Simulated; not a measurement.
## Relaxing erbium (hcp)

Computed with an electronic-structure code, DFT, PBE, plane waves (420 eV) with PAW, scalar-relativistic.

k-point mesh 10×10×6, Fermi-Dirac smearing 0.05 eV, starting moments 3.00 ×2 μB. Cell and atoms relax.

Starting structure:

```yaml
crystal:
  lattice:
    - [3.5587994774, 0.0, 0.0]
    - [-1.7793997387, 3.0820107544, 0.0]
    - [0.0, 0.0, 5.5874]
  atoms:
    - { symbol: Er, position: [0.3333333333, 0.6666666667, 0.25], spin: 3.0 }
    - { symbol: Er, position: [0.6666666667, 0.3333333333, 0.75], spin: 3.0 }
hamiltonian:
  xc: pbe
  pseudopotentials:
    kind: paw
    paw:
      Er: "pseudopotentials/Er.paw"
basis:
  ecutwfc: 420
  fft_grid_basis: typed
kpoints:
  mp_grid: { grid: [10, 10, 6], shift: [0, 0, 0] }
magnetization:
  spin_polarized: true
scf:
  occupations: { method: fermi_dirac, width: 0.05 }
relax:
  max_steps: 60
  f_tol: 0.01
  cell: {}
```

Task: What cell does the relaxation end in?

Result: P6_3/mmc (spin ignored) with a = 3.689 Å, c = 5.879 Å (c/a = 1.594); 34.64 Å³ per atom against 30.64 at the start (13.0 %).

Task: How much energy does the relaxation gain?

Result: 37.3 meV per atom.

Task: Which magnetic state does it end in?

Result: ferromagnetic, net 2.63 μB per atom; moments 2.56 ×2 μB.

The f occupation was not exhaustively searched.

The PBE relaxation behind this (2 atoms in its input) took 63 s of wall time on 4 threads (processor not recorded). The program was a development build.
